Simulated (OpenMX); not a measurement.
Write an ASE script for OpenMX 3.8.5 that does the following.

* Task: single point
* Functional: PBE
* Dispersion: D3
* Potentials or basis: OpenMX 2013 PBE set, As7.0-s3p2d2, Ga7.0-s3p2d2, grid cutoff 500 Ry
* k mesh: 7 × 7 × 7
* Occupations: fermi-dirac, width 0.05 eV
* Spin: no spin polarisation
* Mixing scheme: rmm-diisk
* SCF threshold: 1e-08 Ha
* Solver: band
* Max SCF cycles: 100

The structure of GaAs lies in GaAs.cif:

```cif
data_GaAs
_cell_length_a 3.90785450
_cell_length_b 3.90785450
_cell_length_c 3.90785450
_cell_angle_alpha 101.29045645
_cell_angle_beta 95.33381263
_cell_angle_gamma 135.33744405
_space_group_name_H-M_alt 'P1'
_space_group_name_Hall 'P 1'
_space_group_IT_number 1
loop_
_space_group_symop_operation_xyz
'x,y,z'
loop_
_atom_site_label
_atom_site_type_symbol
_atom_site_symmetry_multiplicity
_atom_site_Wyckoff_symbol
_atom_site_fract_x
_atom_site_fract_y
_atom_site_fract_z
_atom_site_occupancy
As1 As 1 a 0.9524160000 0.9524160000 0.0000000000 1
Ga1 Ga 1 a 0.6020630000 0.1020630000 0.5000000000 1
```

Measurements of this composition are mostly on another form, of space group No. 216.

These files were run (other wordings do the same):

run.py

```python
from ase.io import read
from ase.calculators.openmx import OpenMX
from ase.calculators.mixing import SumCalculator
from dftd3.ase import DFTD3

atoms = read('GaAs.cif')

def calculator():
    omx = OpenMX(
        label='GaAs',
        command='openmx',
        nohup=True,
        xc='GGA-PBE',
        kpts=(7, 7, 7),
        system_currentdirectory='./',
        data_path='./DFT_DATA13',
        level_of_fileout=0,
        definition_of_atomic_species=[['As', 'As7.0-s3p2d2', 'As_PBE13'], ['Ga', 'Ga7.0-s3p2d2', 'Ga_PBE13']],
        atoms_speciesandcoordinates_unit='Ang',
        atoms_speciesandcoordinates=[['1', 'As', '0', '0', '0', 7.5, 7.5], ['2', 'Ga', '0', '0', '0', 6.5, 6.5]],
        scf_spinpolarization='off',
        scf_electronictemperature=580.226,
        scf_energycutoff=500.0,
        scf_maxiter=100,
        scf_eigenvaluesolver='band',
        scf_mixing_type='rmm-diisk',
        scf_init_mixing_weight=0.05,
        scf_min_mixing_weight=0.001,
        scf_max_mixing_weight=0.3,
        scf_mixing_history=25,
        scf_mixing_startpulay=8,
        scf_criterion=1e-08,
    )
    return SumCalculator([omx, DFTD3(method='pbe', damping='d3zero')])

atoms.calc = calculator()
print('stress_eV_A3', atoms.get_stress().round(8).tolist())
print('forces_eV_A', atoms.get_forces().round(6).tolist())
print('energy_eV', round(atoms.get_potential_energy(), 6))
print('dispersion_eV', round(atoms.calc.mixer.calcs[1].get_potential_energy(atoms), 6))
```

Potentials or basis: OpenMX 2013 PBE set, As7.0-s3p2d2, Ga7.0-s3p2d2, grid cutoff 500 Ry.

Command:

```console
$ python run.py > run.log
```

Results of the run:

```
Pressure                   : 0.4 GPa
Band gap on the k mesh     : none (metal or under the smearing width)
Dispersion energy per atom : -0.235 eV
```

Caveat: the real-space grid is too coarse here: the forces don't sum to zero and aren't listed, and the energy moves when atoms move against the grid; the basis of atomic orbitals isn't converged, which shifts pressures, moduli and gaps; pairwise dispersion overbinds metals, which lowers pressure and volume.

Wall time 5.4 min on 1 thread of Intel(R) Xeon(R) Processor @ 2.50GHz (Skylake/Cascade Lake), on a shared host, peak memory 0.71 GiB.
